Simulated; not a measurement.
Runs of the program on TiSi. The structure is orthorhombic, space group Amm2 (No. 38). Conventional cell: a = 3.799 Å, b = 3.613 Å, c = 4.279 Å, α = 90.00°, β = 90.00°, γ = 90.00°. Around Ti (site symmetry mm2) lie 8 Si at 2.62 to 2.90 Å and 4 Ti at 2.80 Å. Si (site symmetry mm2) has 8 Ti at 2.62 to 2.90 Å and 4 Si at 2.80 Å as nearest neighbours. The cell comes from a database or a generator and needn't be the stable form of this composition.

| task | level | potentials or basis | U | k mesh | cutoff (eV) | share of exact exchange | screening of exact exchange | basis error allowed | mesh quality | gap on the mesh (eV) | pressure (GPa) | largest force (eV/Å) |
| --- | --- | --- | --- | --- | --- | --- | --- | --- | --- | --- | --- | --- |
| band structure | PBEsol | all-electron LAPW, non-relativistic | - | 7 × 10 × 10 | 238 | - | - | 0.001 eV/atom | not flagged | - | (c) | 0.04 |
| single point | HSE(alpha, omega) | all-electron PAW datasets made for the crystal | - | 4 × 5 × 5 | 270 | 0.25 | 0.3 1/A | - | coarse | none | - | 0.02 |
| density of states | PBEsol+U | all-electron LAPW, scalar-relativistic | Ti d U = 4 eV | 7 × 10 × 10 | 237 | - | - | 0.001 eV/atom | not flagged | none | (b) | 0.06 |
| single point | HSE(alpha, omega) | all-electron PAW datasets made for the crystal | - | 4 × 5 × 5 | 270 | 0.25 | 0.6 1/A | - | coarse | none | - | 0.04 |
| density of states | PBEsol+U | all-electron LAPW, scalar-relativistic | Ti d U = 6 eV | 7 × 10 × 10 | 237 | - | - | 0.001 eV/atom | not flagged | none | 8.1 | (a) |
| single point | HSE(alpha, omega) | all-electron PAW datasets made for the crystal | - | 4 × 5 × 5 | 270 | 0.25 | 0.15 1/A | - | coarse | none | - | 0.03 |
| band structure | r2SCAN | all-electron LAPW, scalar-relativistic | - | 7 × 10 × 10 | 238 | - | - | 0.001 eV/atom | not flagged | - | -2.0 | 0.05 |

Alike in all rows: no spin polarisation; cell as given; smearing fermi-dirac 0.05 eV.

Problem. Estimate the missing entries.

Solution. (a) 0.09; (b) 2.3; (c) -4.3.

Caveats: some runs use coarse meshes; the k mesh is thin for a metal, which can move the energy by tens of meV per atom (some runs); U is the effective U less J, on atomic orbitals that reach past the spheres (some runs); U without spin polarisation on a metal has little footing (some runs); the U is typed as a test and isn't derived for this compound (some runs).

A k mesh can miss the band edges.

A gap of «none» marks a metal or a gap under the smearing width.

Not every run made on this cell is shown here.

Cost: 7 timed runs behind this (inputs of 2 atoms) took 22 s to 7.9 min of wall time each (median 65 s), on one thread of Intel Xeon Platinum 8488C (Sapphire Rapids) or Intel Xeon at 2.5 GHz (Skylake/Cascade Lake). Of these: r2SCAN band structure, 22 s; PBEsol band structure, 48 s; HSE(alpha single point (3 runs), 6.9 to 7.9 min each. Launch command: `dft run input.yaml --threads 1 --pin off --max-ram 3072MiB --backend cpu --events-out ev --progress --plain --runs-dir out`. Each time covers all that its run computed. The hosts were shared with other jobs. The program was a development build.
